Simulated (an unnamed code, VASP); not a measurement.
One calculation of BP, two programs

```
B P
1.0
     3.18832    0.00000    0.00000
    -1.59416    2.76116    0.00000
     0.00000    0.00000    5.29007
B P
2 2
Direct
  0.66667 0.33333 0.50041
  0.33333 0.66667 0.00041
  0.66667 0.33333 0.87459
  0.33333 0.66667 0.37459
```

Measurements of this composition are mostly on another form, of space group No. 216.

Alike in both runs: task relaxation of cell and atoms; functional PBE; k mesh 12 × 12 × 6; occupations gaussian, width 0.02 eV; no spin polarisation.

```csv
,VASP,unnamed code
version,VASP 6.6.1,unnamed code
potentials or method,"VASP PAW PBE potentials, release 64 (B, P)","scalar-relativistic, plane waves, PAW"
plane-wave cutoff (eV),600,420
valence electrons in the cell,16,16
```

|  | VASP | unnamed code | unnamed code less VASP |
| --- | --- | --- | --- |
| gap on the k mesh at the Fermi level, each at its own relaxed structure (eV) | 1.07 | 1.08 | +0.008 |
| relaxed volume (Å³/atom) | 11.75 | 11.76 | +0.015 |
| relaxed cell length with the largest relative difference (Å) | 3.198 | 3.200 | +0.0014 |

A k mesh can miss the band edges. A hybrid or GW would open this gap; PBE tends to underestimate it.

How long it took:

- unnamed code: 24 s of wall time on 1 thread of an Arm Neoverse V2, started by `dft run input.yaml --threads 1 --pin off --max-ram 2560MiB --backend cpu --events-out ev --progress --plain --runs-dir out`.

Each run was timed once on a shared host, so it is rough. The unnamed code's time covers its whole relaxation, of 6 steps. The unnamed code was a development build. These times show the scale of the cost.
